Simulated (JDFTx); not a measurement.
**TaRu under changes of volume**

One of the cells (16.185 Å³/atom); the others are scaled copies at fixed shape and fractional positions:

```
CELL_PARAMETERS angstrom
3.18700 0.00000 0.00000
0.00000 3.18700 0.00000
0.00000 0.00000 3.18700
ATOMIC_POSITIONS crystal
Ta 0.50000 0.50000 0.50000
Ru 0.00000 0.00000 0.00000
```

* Program: JDFTx 1.7.0 (patched build)
* Functional: PBEsol
* Potentials or basis: PseudoDojo-SR-PBEsol-0.4.1-standard with smoothed tails
* Cutoff: 1143 eV
* Density cutoff: 9143 eV
* k mesh: 8 × 8 × 8
* Occupations: fermi-dirac, width 0.05 eV
* Spin: no spin polarisation

```tsv
volume (Å³/atom)	energy over the lowest point (meV/atom)	pressure (GPa)
15.214	4.90	5.5
15.538	0.00	-0.4
15.861	6.46	-5.8
16.185	23.09	-10.5
16.509	48.79	-14.8
16.833	82.61	-18.6
17.156	?	?
```

**Question.** What does the run at 17.156 Å³/atom give?

**Answer.** Energy over the lowest point 123.67 meV/atom; pressure -22.0 GPa.

Worked out: A Birch-Murnaghan fit of order 3 (a polynomial in V^(-2/3)) to the other rows has its minimum at 15.51 Å³/atom with B0 = V·E''(V) = 272 GPa and B' = 4.4. It gives 123.52 meV/atom at 17.156 Å³/atom, against the run's 123.67, and -dE/dV = -21.9 GPa, against -22.0.

Energies are extrapolated to zero smearing.

Run times: 7 timed runs behind this (PBEsol equation of state; inputs of 2 atoms) took 44 to 53 s of wall time each (median 47 s), on one thread of Intel Xeon 6975P-C (Granite Rapids). Launch command: `jdftx -c 1 -i TaRu.in -o TaRu.out`. The hosts were shared with other jobs, which can slow a run.
